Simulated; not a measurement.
Co₂Ge (P6_3/mmc), one atom moved along a line

Method: DFT PBEsol, scalar-relativistic, plane waves, PAW. Settings: plane waves to 420 eV, k-mesh 12×12×10 (Γ-centred), Gaussian smearing 0.15 eV. No spin polarisation. A magnetic state may lie lower. Energies are free energies at this smearing, counted from the undisturbed cell; pressure is positive in compression.

Reference structure (relaxed at this level; with this scan's settings it stands at 0.1 GPa; it needn't be the usual structure):

```
Co Ge
1.0
     3.94742    0.00000    0.00000
    -1.97371    3.41856    0.00000
     0.00000    0.00000    4.93151
Co Ge
4 2
Cartesian
  1.9737 1.1395 1.2329
  0.0000 0.0000 2.4658
  0.0000 0.0000 0.0000
  0.0000 2.2790 3.6986
  0.0000 2.2790 1.2329
  1.9737 1.1395 3.6986
```

Atom 1 (Co) is moved by x along the Cartesian unit vector (-0.762, -0.440, 0.476); the cell and all other atoms stay fixed. The cell is metallic on the mesh throughout.

```csv
x (Å),ΔE (meV/cell),force along x on the moved atoms (eV/Å),pressure (GPa)
-0.4500,1491.2,?,?
-0.2700,486.5,3.81,4.0
0.0000,0.0,0.00,0.1
0.1800,190.1,-2.07,1.7
0.3600,731.0,-3.93,6.2
```

Question: Give the withheld values.

Answer: force along x on the moved atoms (eV/Å) at x (Å) = -0.4500: 7.63; pressure (GPa) at x (Å) = -0.4500: 11.3.

Cost: 5 runs of about 4.7 core-minutes in all, on Intel Xeon 6975P-C (Granite Rapids) (shared hosts).